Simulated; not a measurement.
Crystal: BaCd2As2.

```
Ba Cd As
1.0
     4.56045    0.00000    0.00000
    -2.28023    3.94947    0.00000
     0.00000    0.00000    7.75629
Ba Cd As
1 2 2
Direct
  0.00000 0.00000 0.00000
  0.33333 0.66667 0.62900
  0.66667 0.33333 0.37100
  0.33333 0.66667 0.26484
  0.66667 0.33333 0.73516
```

The cell is a database's computed one.

```yaml
Program: an electronic-structure code
Task: single point
Functional: PBEsol
Potentials_or_basis: built-in PAW
Cutoff: "420 eV (not typed: the program's choice for these potentials)"
k_mesh: 7 × 7 × 4
Occupations: fermi-dirac, width 0.05 eV
Spin: no spin polarisation
```

On this cell: pressure -2.2 GPa; largest force 0.026 eV/Å; band gap on the k mesh 0.14 eV, direct.

The same run follows on a disturbed copy (atoms moved at random, drawn with an rms of 0.05 Å):

```
CELL_PARAMETERS angstrom
4.56045 0.00000 0.00000
-2.28023 3.94947 0.00000
0.00000 0.00000 7.75629
ATOMIC_POSITIONS crystal
Ba 0.00315 0.99769 0.00052
Cd 0.34310 0.67919 0.63115
Cd 0.65868 0.33977 0.36428
As 0.33324 0.67376 0.26535
As 0.65948 0.33291 0.73860
```

Problem. What changes?

Solution. The energy moves by +4.1 meV/atom; pressure -2.2 GPa; largest force 0.271 eV/Å; band gap on the k mesh 0.12 eV, direct.

Forces in eV/Å, atoms in the order of the input:
```
Ba  -0.099  0.048 -0.065
Cd  -0.146 -0.165 -0.020
Cd   0.146  0.013  0.213
As  -0.085 -0.051 -0.003
As   0.183  0.156 -0.125
```

Stress tensor (GPa, compression positive):
```
-2.16 -0.15  0.11
-0.15 -1.99  0.03
 0.11  0.03 -2.49
```

Caveats: odd divisions of the mesh miss points on the zone boundary, where band edges often lie, so the gap on the mesh can be too wide; spin-orbit coupling is left out, which moves the levels of the heavy elements; the PAW data sets come from PBE, with cores solved anew for the run's functional, which leaves a small shift of forces and pressure.

A k mesh can miss the band edges.

Cost: of two timed runs behind this (PBEsol single point; inputs of 5 atoms), the shorter took 5.4 s of wall time and the longer 46 s, on 2 threads of Arm Neoverse V2. Launch command: `dft run input.yaml --threads 2 --pin off --max-ram 5632MiB --backend cpu --events-out ev --progress --plain --runs-dir out`. The hosts were shared with other jobs. The program was a development build.
